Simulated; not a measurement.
## GeP2O7 — ⁷³Ge NMR of the central transition

Cell: a Materials Project structure (computed, not necessarily an observed phase), taken as it stands.

Space group P-1 (No. 2); a = 4.6692, b = 6.7362, c = 7.7572 Å, α = 91.53°, β = 92.89°, γ = 105.34°.

```csv
site,Wyckoff,site symmetry,x,y,z
Ge1,1h,-1,0.5000,0.5000,0.5000
Ge2,1a,-1,0.0000,0.0000,0.0000
P3,2i,1,0.8878,0.2540,0.3107
P5,2i,1,0.4788,0.8606,0.2373
O7,2i,1,0.2068,0.9350,0.1926
O9,2i,1,0.1542,0.2950,0.4381
O11,2i,1,0.6950,0.0332,0.3625
O13,2i,1,0.3003,0.5956,0.6745
O15,2i,1,0.6150,0.3288,0.6588
O17,2i,1,0.0425,0.7667,0.8771
O19,2i,1,0.3520,0.1672,0.9192
```

One atom of each set is listed.

The numbers come from a DFT calculation (r2SCAN, plane waves and PAW, scalar-relativistic, 500 eV cutoff, Γ-centred 5×4×3 k-points, Fermi–Dirac smearing 0.02 eV).

⁷³Ge has I = 9/2 and Q = -196.0 mb (Pyykkö 2018); at 21.1 T its Larmor frequency is ν₀ = 31.4 MHz. Only the quadrupole interaction is simulated: positions count from each site's isotropic chemical shift, and shift anisotropy, dipolar and J coupling are left out.

(1) What does the ⁷³Ge spectrum (static powder) show for each site?

## Answers

(1) 

| site | first shell | C_Q (MHz) | η | P_Q (MHz) | δ_QIS (ppm) | breadth (kHz) |
| --- | --- | --- | --- | --- | --- | --- |
| Ge1 | 6 O at 1.86–1.87 Å | -7.35 | 0.45 | 7.59 | -81.1 | 17.5 |
| Ge2 | 6 O at 1.86–1.88 Å | 6.65 | 0.88 | 7.45 | -78.1 | 18.3 |

δ_QIS = −(ν_Q²/30ν₀²)[I(I+1) − 3/4](1 + η²/3) × 10⁶ ppm with ν_Q = 3|C_Q|/[2I(2I−1)]; it falls as 1/B₀² in ppm, and the breadth as 1/B₀ in kHz.

The largest force is 0.3 eV/Å, so the atoms aren't at the calculated equilibrium and relaxing them would move these values.

Cost: the run behind this (20 atoms in its input) took 2.3 min on one thread of Arm Neoverse V1. The command was `dft run input.yaml --threads 1 --pin off --max-ram 2560MiB --backend cpu --events-out ev --progress --plain --runs-dir out`. The host was shared, and the program was a development build.
